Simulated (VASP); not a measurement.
Crystal: YSe.

```
CELL_PARAMETERS angstrom
0.00000 2.82698 2.82698
2.82698 0.00000 2.82698
2.82698 2.82698 0.00000
ATOMIC_POSITIONS crystal
Y 0.50000 0.50000 0.50000
Se 0.00000 0.00000 0.00000
```

```yaml
Program: VASP 6.6.1
Task: relaxation of cell and atoms
Functional: PBEsol
Potentials_or_basis: VASP PAW PBE potentials, release 64 (Y_sv, Se)
Cutoff: 600 eV
k_mesh: 14 × 14 × 14
Occupations: gaussian, width 0.1 eV
Spin: no spin polarisation
```

At the start: pressure 1.8 GPa; volume 22.59 Å³/atom.

Where does the relaxation end?

Over 3 steps the energy falls by 2.5 meV/atom and the volume is 23.05 Å³/atom (+2.0 %); space group Fm-3m (No. 225, to 0.05 Å).

Step by step:
```tsv
step	energy change (eV)	largest force (eV/Å)	pressure (GPa)	volume (Å³)
1	0.0000	0.0000	1.82	45.19
2	-0.0016	0.0000	-1.42	46.88
3	-0.0051	0.0000	0.00	46.10
```

Final structure:
```
Y Se
1.0
     0.00000    2.84595    2.84595
     2.84595    0.00000    2.84595
     2.84595    2.84595    0.00000
Y Se
1 1
Direct
  0.50000 0.50000 0.50000
  0.00000 0.00000 0.00000
```

Caveat: the PAW data sets were made with another functional, which shifts forces and pressure a little.

Time and hardware: the PBEsol cell relaxation behind this (2 atoms in its input) needed 89 s of wall time on one MPI rank of AMD EPYC 9R45 (Zen 5). Launch command: `mpirun -np 1 vasp_std > vasp.out`. The host was shared with other jobs.
